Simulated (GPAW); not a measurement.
Crystal: Fe.

```
CELL_PARAMETERS angstrom
-1.44300 1.44300 1.44300
1.44300 -1.44300 1.44300
1.44300 1.44300 -1.44300
ATOMIC_POSITIONS crystal
Fe 0.00000 0.00000 0.00000
```

- Program: GPAW 26.7.0
- Task: relaxation of cell and atoms
- Functional: PBEsol
- Potentials or basis: PAW data sets generated in the run's folder for this functional
- Cutoff: 600 eV
- Basis: pw
- k mesh: 13 × 13 × 13
- Occupations: fermi-dirac, width 0.05 eV
- Spin: collinear spin, ferromagnetic start
- Starting moments: [3.0] μB

At the start: pressure -16.0 GPa; volume 12.02 Å³/atom.

Task: How do energy, volume and symmetry change on relaxing?

Result: Over 4 steps the energy falls by 60.5 meV/atom and the volume is 10.95 Å³/atom (-8.9 %); space group Im-3m (No. 229, to 0.05 Å); moment 2.07 μB per cell.

Step by step:
```csv
step,energy change (eV),largest force (eV/Å),pressure (GPa),volume (Å³)
1,0.0000,0.0000,-15.96,12.02
2,-0.0475,0.0000,-8.69,11.42
3,-0.0592,0.0000,2.83,10.81
4,-0.0605,0.0000,-0.15,10.95
```

Final structure:
```
Fe
1.0
    -1.39879    1.39879    1.39879
     1.39879   -1.39879    1.39879
     1.39879    1.39879   -1.39879
Fe
1
Direct
  0.00000 0.00000 0.00000
```

Caveat: each step starts from the last one's moments, so a moment once lost doesn't come back; the real-space grid changes only in steps as the cell moves.

Time and hardware: the PBEsol cell relaxation behind this took 80 s on one thread of Arm Neoverse V1. The host was shared with other jobs.
